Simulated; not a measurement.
**Relaxation: NaMoF6**

Input:

```yaml
crystal:
  lattice:
    - [0.0, 4.131453, 4.131453]
    - [4.131453, 0.0, 4.131453]
    - [4.131453, 4.131453, 0.0]
  atoms:
    - { symbol: F, position: [0.788, 0.212, 0.212] }
    - { symbol: F, position: [0.212, 0.788, 0.212] }
    - { symbol: F, position: [0.212, 0.788, 0.788] }
    - { symbol: F, position: [0.788, 0.212, 0.788] }
    - { symbol: F, position: [0.212, 0.212, 0.788] }
    - { symbol: F, position: [0.788, 0.788, 0.212] }
    - { symbol: Mo, position: [0.0, 0.0, 0.0] }
    - { symbol: Na, position: [0.5, 0.5, 0.5] }
  symmetry: { tolerance: 0.0003 }
kpoints:
  mp_grid: { grid: [7, 7, 7], shift: [0, 0, 0] }
magnetization:
  spin_polarized: false
scf:
  occupations: { method: fermi_dirac, width: 0.1197 }
  lower_state_search: "off"
hamiltonian:
  pseudopotentials: { kind: paw }
  xc: r2scan
basis:
  ecutwfc: 500
  fft_grid_basis: typed
relax:
  max_steps: 60
  cell: { p_target: 0.0 }
output:
  forces: true
  stress: true
  eigenvalues: true
  bader: true
  populations: true
  elf: true
  write_potential: true
  volumetric_format: npy
  dos:
    e_range: [-12, 8]
    de: 0.05
    projected: { site_lists: { F: [F], Mo: [Mo], Na: [Na] } }
checkpoint:
  read: saved_state
```

The command:

```bash
dft run input.yaml --threads 2 --pin off --max-ram 3584MiB --backend cpu --events-out ev --progress --plain --runs-dir out
```

Origin of the cell: a database entry, scaled a little.

The saved state is a converged single point of the same cell.

Output (shortened):

```
Pseudopotentials: kind: paw
Pseudopotential: F, paw, valence charge 7, recommended cutoff 500 eV (meta_gga), F.paw
Pseudopotential: Mo, paw, valence charge 14, recommended cutoff 500 eV (meta_gga), Mo.paw
Pseudopotential: Na, paw, valence charge 9, recommended cutoff 500 eV (meta_gga), Na.paw
Functional definition: r2SCAN
  exchange = r2scan_x(k0 = k0, k1 = k1, a1 = a1)
  correlation = r2scan_c
Crystal: 8 atoms, lattice volume = 141.039 Å³
Basis set: ecut = 500 eV, 3527 PW (Γ), exchange–correlation on 180×180×180 points (64 copies of the dense FFT grid, shifted against one another)
Bands: 41, of which v1, the nominal top of the filled ones, is band 33 counted from 1 (32 counted from 0)
Symmetry: 48 space group operations
[… 12 lines left out …]
Initial density: read from a saved state, or passed on in memory by an earlier SCF of this step, an earlier step, the calling program or the single point that the run made first
Functional: x = r2scan, c = r2scan; τ floored in thin density (d = 2e-4 eV/Å³)
SCF iter   1: F=-11317.713055 eV  HF=-11317.708519 eV  Δρ=6.48e-4  dr2=4.13e-4  dr2_τ=5.93e-4
SCF iter   2: F=-11317.713413 eV  HF=-11317.713546 eV  Δρ=3.75e-4  dr2=1.74e-4  dr2_τ=7.70e-6
SCF iter   3: F=-11317.713471 eV  HF=-11317.713548 eV  Δρ=1.95e-4  dr2=8.87e-5  dr2_τ=1.28e-6
SCF iter   4: F=-11317.713622 eV  HF=-11317.713659 eV  Δρ=1.67e-4  dr2=4.71e-5  dr2_τ=2.36e-6
SCF iter   5: F=-11317.713653 eV  HF=-11317.713653 eV  Δρ=2.62e-5  dr2=1.28e-6  dr2_τ=6.64e-8
SCF iter   6: F=-11317.713653 eV  HF=-11317.713653 eV  Δρ=3.34e-6  dr2=1.14e-8  dr2_τ=5.22e-10
relax step   1: F+E_penalty+E_count = -11317.713653 eV  Δ(F+E_penalty+E_count) = +0.000e0 eV  max|allowed force component| = 6.182e0 eV/Å  Δτ_max = 0.0000 Å  P = +22.944 GPa  Ω = 141.039 Å³ […]
relax step   2: F+E_penalty+E_count = -11319.828021 eV  Δ(F+E_penalty+E_count) = -2.114e0 eV  max|allowed force component| = 9.320e-1 eV/Å  Δτ_max = 0.0854 Å  P = +2.924 GPa  Ω = 146.412 Å³ […]
relax step   3: F+E_penalty+E_count = -11319.896113 eV  Δ(F+E_penalty+E_count) = -6.809e-2 eV  max|allowed force component| = 2.636e-1 eV/Å  Δτ_max = 0.0199 Å  P = +0.558 GPa  Ω = 146.059 Å³ […]
relax step   4: F+E_penalty+E_count = -11319.905807 eV  Δ(F+E_penalty+E_count) = -9.694e-3 eV  max|allowed force component| = 1.265e-2 eV/Å  Δτ_max = 0.0128 Å  P = -0.128 GPa  Ω = 144.634 Å³ […]
relax step   5: F+E_penalty+E_count = -11319.906961 eV  Δ(F+E_penalty+E_count) = -1.154e-3 eV  max|allowed force component| = 7.149e-3 eV/Å  Δτ_max = 0.0039 Å  P = -0.053 GPa  Ω = 143.755 Å³ […]
relax step   6: F+E_penalty+E_count = -11319.907087 eV  Δ(F+E_penalty+E_count) = -1.266e-4 eV  max|allowed force component| = 8.276e-4 eV/Å  Δτ_max = 0.0004 Å  P = -0.003 GPa  Ω = 143.594 Å³ […]
relax step   7: F+E_penalty+E_count = -11319.908479 eV  Δ(F+E_penalty+E_count) = -1.392e-3 eV  max|allowed force component| = 9.230e-4 eV/Å  Δτ_max = 0.0000 Å  P = -0.029 GPa  Ω = 143.594 Å³  stress off target by 2.94e-2 GPa […]
WARN: The input density's exchange-correlation potential varies sharply where the density is thin. Do not read a vacuum level from v_tot or v_xc, or from such a field of the output density. O […]
the search or the solves at the SCF's close seem to have found levels that the self-consistency loop had missed (the run counts 2). By its estimate they hold under 1e-12 electrons; where the […]
SCF 7 converged in 7 iterations: F = -11319.908479 eV  dr2 = 1.70e-12
basis re-selected at this cell: Δ(F+E_penalty+E_count) = -1.392e-3 eV, ΔP = -0.027 GPa vs the last step (what re-selecting the basis moved, of the pressure what is left beyond the Pulay corre […]
SCF converged after 7 iterations
Free energy (F): -11319.908479 eV
Harris-Foulkes:  -11319.908479 eV  (|F-HF|=3.64e-12)
Internal energy: -11319.592032 eV  (E = F + TS)
E sigma→0 (E₀):  -11319.750256 eV
Entropy (-TS):   -0.316448 eV (-39.556 meV/atom)
Fermi energy:    2.294161 eV
--- Per-component energies (eV) ---
  E_band       = -1002.340240
  E_kinetic    = 1800.115246
  E_local      = -8266.723939  (includes V_loc(G=0)·N_el)
  E_nonlocal   = 691.092180
  E_hartree    = 3155.919484
  E_xc         = -686.372120
  E_vxc        = -1003.604580  (∫ρ·V_xc dr)
  E_paw        = -4700.024002  (= ΣΔE_a)
  E_vpaw       = -609.204705  (= ΣTr[D̂ρ^β])
  E_aug_tail   = 0.005859  (compensation charges beyond the density's cutoff)
  E_vtau       = 74.140706  (kinetic-family band-sum trace: ∫τ·v_τ [+ j·A + Jᵃ·Aᵃ] dr)
  E_ewald      = -3313.168920
  E_core_change = -0.435820  (= ΣΔE_core)
  E_smearing   = -0.316448  (= −TS)
  Σ components = -11319.908479   (vs F -11319.908479, Δ=0.00e0)
--- Forces (eV/Å), atoms counted from 1 ---
  atom   1  F     -0.000923    -0.000000     0.000000
  atom   2  F      0.000000    -0.000923    -0.000000
  atom   3  F      0.000923     0.000000    -0.000000
  atom   4  F     -0.000000     0.000923     0.000000
  atom   5  F     -0.000000     0.000000    -0.000923
  atom   6  F      0.000000     0.000000     0.000923
  atom   7  Mo    -0.000000     0.000000     0.000000
  atom   8  Na     0.000000    -0.000000    -0.000000
  max |Σ_I F_I| component: 6.04e-18 eV/Å
--- Stress (GPa, compression-positive) ---
       -0.029377       0.000000      -0.000000
       -0.000000      -0.029377      -0.000000
       -0.000000      -0.000000      -0.029377
  P = ⅓ Tr σ = -0.0294 GPa (-0.294 kbar)
--- Relaxed structure (6 steps of the walk, 6 accepted, 1 SCFs on fresh bases) ---
  F+E_penalty+E_count = -11319.908479 eV   max|allowed force component| = 9.230e-4 eV/Å   (the final SCF, on the basis selected at the relaxed cell)
  cell:  # Å, volume = 143.5938 Å³
    - [0.0, 4.156252, 4.156252]
    - [4.156252, 0.0, 4.156252]
    - [4.156252, 4.156252, 0.0]
  atoms:
    - { symbol: F, position: [0.773195, 0.226805, 0.226805] }
    - { symbol: F, position: [0.226805, 0.773195, 0.226805] }
    - { symbol: F, position: [0.226805, 0.773195, 0.773195] }
    - { symbol: F, position: [0.773195, 0.226805, 0.773195] }
    - { symbol: F, position: [0.226805, 0.226805, 0.773195] }
    - { symbol: F, position: [0.773195, 0.773195, 0.226805] }
    - { symbol: Mo, position: [-7.954e-19, -6.691e-19, 4.231e-19] }
    - { symbol: Na, position: [0.5, 0.5, 0.5] }
--- Löwdin populations: 8 sites ---
  site symbol       q [e]
     0      F      7.4413
     1      F      7.4413
     2      F      7.4413
     3      F      7.4413
     4      F      7.4413
     5      F      7.4413
     6     Mo     11.9143
     7     Na      8.1861
  spilling = 0.003875 (of n_electrons = 65.000000)
--- Bader charges: 8 sites ---
  site symbol  charge [e]  shift [e]
     0      F     -0.6442     0.0011
     1      F     -0.6442     0.0011
     2      F     -0.6442     0.0011
     3      F     -0.6442     0.0011
     4      F     -0.6442     0.0011
     5      F     -0.6442     0.0011
     6     Mo      2.9418     0.0074
     7     Na      0.9237     0.0006
  estimated error of the sums over rays = 2.6e-4 e
```

Before:

Space group Fm-3m (No. 225); the run's cell has a = 5.843 Å, b = 5.843 Å, c = 5.843 Å, α = 60.00°, β = 60.00°, γ = 60.00°. Shortest distances: F–Mo 1.75 Å, F–Na 2.38 Å, F–F 2.48 Å.

After:

Space group Fm-3m (No. 225); the run's cell has a = 5.878 Å, b = 5.878 Å, c = 5.878 Å, α = 60.00°, β = 60.00°, γ = 60.00°. Shortest distances: F–Mo 1.89 Å, F–Na 2.27 Å, F–F 2.67 Å.

| Quantity | Value |
| --- | --- |
| Free energy lowered by | 274.4 meV/atom |
| Volume change | 1.81 % |
| Final pressure | -0.03 GPa |
| Relaxation steps listed | 7 |
| Formation energy (elements under the same functional, gases as molecules, uncorrected) | -2.800 eV/atom |

Caveats: no moments, though an odd count or open d shells may carry them; the database entry stands far from equilibrium and may be faulty; the exchange-correlation potential is rough where the density is thin; the relaxation held the start's symmetry, so the end may be a saddle point.

It ran for 83 s on 2 threads of Arm Neoverse V2 (shared host), peak memory 0.88 GiB, from a saved density.
